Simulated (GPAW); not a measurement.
The system is Ti.

```
Ti
1.0
     2.95000    0.00000    0.00000
    -1.47500    2.55477    0.00000
     0.00000    0.00000    4.68000
Ti
2
Direct
  0.66667 0.33333 0.75000
  0.33333 0.66667 0.25000
```

* Program: GPAW 26.7.0
* Task: relaxation of cell and atoms
* Functional: RPBE
* Dispersion: D3
* Potentials or basis: the program's PAW data sets (release 1.2.1) made for this functional
* Cutoff: 600 eV
* Basis: pw
* k mesh: 7 × 7 × 4
* Occupations: fermi-dirac, width 0.05 eV
* Spin: no spin polarisation

At the start: pressure -5.5 GPa; volume 17.64 Å³/atom.

Problem. How do energy, volume and symmetry change on relaxing?

Solution. Over 7 steps the energy falls by 11.2 meV/atom and the volume is 16.72 Å³/atom (-5.2 %); space group P6_3/mmc (No. 194, to 0.05 Å).

Step by step:
| step | energy change (eV) | largest force (eV/Å) | pressure (GPa) | volume (Å³) |
| --- | --- | --- | --- | --- |
| 1 | 0.0000 | 0.0000 | -5.50 | 35.27 |
| 2 | -0.0110 | 0.0001 | -4.27 | 34.82 |
| 3 | -0.0216 | 0.0005 | 0.23 | 33.36 |
| 4 | -0.0220 | 0.0003 | 0.01 | 33.43 |
| 5 | -0.0221 | 0.0004 | -0.04 | 33.44 |
| 6 | -0.0224 | 0.0002 | -0.11 | 33.46 |
| 7 | -0.0223 | 0.0001 | -0.05 | 33.44 |

Final structure:
```yaml
crystal:
  lattice:
    - [2.89170, 0.00000, 0.00000]
    - [-1.44585, 2.50429, 0.00000]
    - [0.00000, 0.00000, 4.61791]
  atoms:
    - { symbol: Ti, position: [0.66667, 0.33333, 0.75000] }
    - { symbol: Ti, position: [0.33333, 0.66667, 0.25000] }
```

Caveat: the real-space grid changes only in steps as the cell moves; pairwise dispersion overbinds metals, which lowers pressure and volume.

Cost: the RPBE+D3 cell relaxation behind this (2 atoms in its input) took 83 s of wall time on one thread of Arm Neoverse V1. The host was shared with other jobs.
